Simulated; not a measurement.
**LuPO₄: ¹⁷⁵Lu nuclear quadrupole resonance**

Cell: an entry of the Crystallography Open Database (COD) (listed for 873 K), taken as it stands.

```
Lu P O
1.0
    -3.40660    3.40660    2.99070
     3.40660   -3.40660    2.99070
     3.40660    3.40660   -2.99070
Lu P O
2 2 8
Direct
  0.75000 0.25000 0.50000
  0.00000 0.00000 0.00000
  0.50000 0.50000 0.00000
  0.25000 0.75000 0.50000
  0.51970 0.34250 0.17720
  0.09250 0.41530 0.32280
  0.16530 0.34250 0.82280
  0.09250 0.76970 0.67720
  0.23030 0.90750 0.32280
  0.65750 0.48030 0.82280
  0.58470 0.90750 0.67720
  0.65750 0.83470 0.17720
```

Atoms are numbered from 1 in the order listed; like atoms form one site, named after its first atom.

All values are calculated (DFT, PBE, plane waves and PAW (field gradients read without the response of the frozen cores, which leaves them typically 4 to 6 % off), scalar-relativistic, 420 eV cutoff, Γ-centred 5×5×5 k-points, Fermi–Dirac smearing 0.02 eV), not measured.

¹⁷⁵Lu: I = 7/2, Q = 3490 mb (year-2017 value). Static lattice, zero field.

Q: The simulated lines lie at 12.3, 24.7, 37.0 MHz. What are |C_Q|, η and |V_zz| at Lu?

A: For I = 7/2 and η = 0 the lines are |C_Q|/14 times 1, 2 and 3; η shifts the lowest up most. Here |C_Q| = 173 MHz, η = 0.00 and |V_zz| = 2.04 × 10²¹ V/m². The calculation gives V_zz negative; the lines don't show the sign. The site has 8 O at 2.27–2.38 Å.

An axis of threefold or higher order runs through Lu, so V_zz lies along it and η is zero.

The calculated pressure of 6 GPa (PBE) comes partly from the unrelaxed atoms: it is 3.3 GPa once they are relaxed in the same cell. The largest force is 1.1 eV/Å, so the atoms aren't at the calculated equilibrium and relaxing them would move these values. Without spin–orbit coupling the gradients at and beside Lu can be off by some per cent, at some sites by more.

Cost: of two timed runs behind this (inputs of 12 atoms), the shorter took 12 s of wall time and the longer 41 s, on one thread of Intel Xeon Platinum 8488C (Sapphire Rapids). Launch command: `dft run input.yaml --threads 1 --pin off --max-ram 3072MiB --backend cpu --events-out ev --progress --plain --runs-dir out`. The hosts were shared with other jobs. The program was a development build.
